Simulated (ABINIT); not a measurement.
A run of ABINIT 10.8.3 (patched build):

run.abi

```
pp_dirpath "./"
pseudos "Ta.GGA_PBE-JTH.xml, C.GGA_PBE-JTH.xml"

acell 3.1437967492 3.1437967492 3.1437967492 Angstrom
rprim
     0.0000000000     0.7071067812     0.7071067812
     0.7071067812     0.0000000000     0.7071067812
     0.7071067812     0.7071067812     0.0000000000
ntypat 2
znucl 73 6
natom 2
typat 1 2
xred
     0.0000000000     0.0000000000     0.0000000000
     0.5000000000     0.5000000000     0.5000000000

ecut 20.0
pawecutdg 40.0

kptopt 1
ngkpt 4 4 4
nshiftk 1
shiftk 0.0 0.0 0.0

ixc 11

nband 13
occopt 3
tsmear 0.05 eV

nstep 100
tolvrs 1.0e-9

iomode 3
prtwf 0
prtden 0
prteig 0
prtebands 0
enunit 1
prtvol 2
```

Potentials or basis: JTH PAW PBE v2.0.

Run with:

```console
$ abinit run.abi > log 2>&1
```

Hardware: 1 thread of Arm Neoverse V1 (shared host).

Problem. Estimate the wall time of this run.

Solution. Run time: 6.2 s on 1 thread of Arm Neoverse V1, with other jobs on the host, peak memory 0.11 GiB. Counts: scf iterations 15, mpi ranks 1, k points 8, bands 13, plane waves 648.
